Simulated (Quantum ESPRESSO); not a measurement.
# ZnSnO3: single point with PBE

ZnSnO3:

```
Sn Zn O
1.0
     2.67545    1.54467    4.74148
    -2.67545    1.54467    4.74148
     0.00000   -3.08934    4.74148
Sn Zn O
2 2 6
Cartesian
  0.0067 -0.0001 7.1682
  -0.0115 -0.0571 0.0292
  -0.0178 0.0014 11.1397
  -0.0273 0.0091 4.0680
  0.7528 -1.4463 5.7176
  0.8291 1.3993 5.7442
  -1.6067 0.0440 5.6894
  -1.0191 -1.5200 8.1469
  -0.7773 1.6622 8.1152
  1.8033 -0.1565 8.1097
```

The cell comes from a database or a generator and needn't be the stable form of this composition.

The cell isn't the ideal one: atoms moved at random, drawn with an rms of 0.05 Å.

```
Program             : Quantum ESPRESSO 7.5
Task                : single point
Functional          : PBE
Potentials or basis : SSSP 1.3 efficiency PBE
Cutoff              : 816 eV
Density cutoff      : 6531 eV
k mesh              : 6 × 6 × 6
Occupations         : fermi-dirac, width 0.05 eV
Spin                : no spin polarisation
```

The pressure is -0.3 GPa and the largest force is 1.121 eV/Å. The band gap on the k mesh is 0.98 eV, direct.

Forces on the atoms (eV/Å):
```
Sn  -0.306 -0.264 -0.553
Sn  -0.143  1.097 -0.178
Zn  -0.008  0.086 -0.062
Zn   0.257 -0.404  0.032
O   -0.028  0.187  0.212
O    0.173 -0.288  0.118
O    0.140 -0.519  0.756
O   -0.426  0.527 -0.344
O   -0.145 -0.111 -0.096
O    0.487 -0.311  0.114
```

Stress tensor (GPa, compression positive):
```
 0.16 -1.05  1.04
-1.05 -0.43 -0.22
 1.04 -0.22 -0.60
```

Levels at points of the mesh, in eV from the valence-band top:
```
              k point  band 49  band 50  band 51  band 52  band 53  band 54  band 55  band 56
   (0.00, 0.00, 0.00)    -0.52    -0.44    -0.06     0.00     0.98     5.47     5.95     7.29
  (0.00, 0.00, -0.50)    -0.79    -0.69    -0.29    -0.21     4.08     4.22     6.04     6.30
 (0.00, -0.50, -0.50)    -0.89    -0.71    -0.23    -0.14     4.20     5.49     5.90     7.16
(-0.50, -0.50, -0.50)    -0.35    -0.32    -0.30    -0.24     3.99     4.00     6.67     7.01
  (-0.50, 0.00, 0.00)    -0.78    -0.73    -0.28    -0.23     4.10     4.24     5.96     6.26
  (0.00, -0.50, 0.00)    -0.76    -0.75    -0.27    -0.20     4.07     4.21     6.09     6.32
   (0.50, 0.00, 0.50)    -0.84    -0.66    -0.27    -0.19     4.23     5.43     5.96     7.01
 (-0.50, -0.50, 0.00)    -0.88    -0.69    -0.26    -0.16     4.27     5.39     5.97     7.12
```

Wall time 18 min on 2 MPI ranks on Arm Neoverse V1 (shared host), peak memory 1.4 GiB a rank.

Caveat: spin-orbit coupling is left out, which moves the levels of the heavy elements.
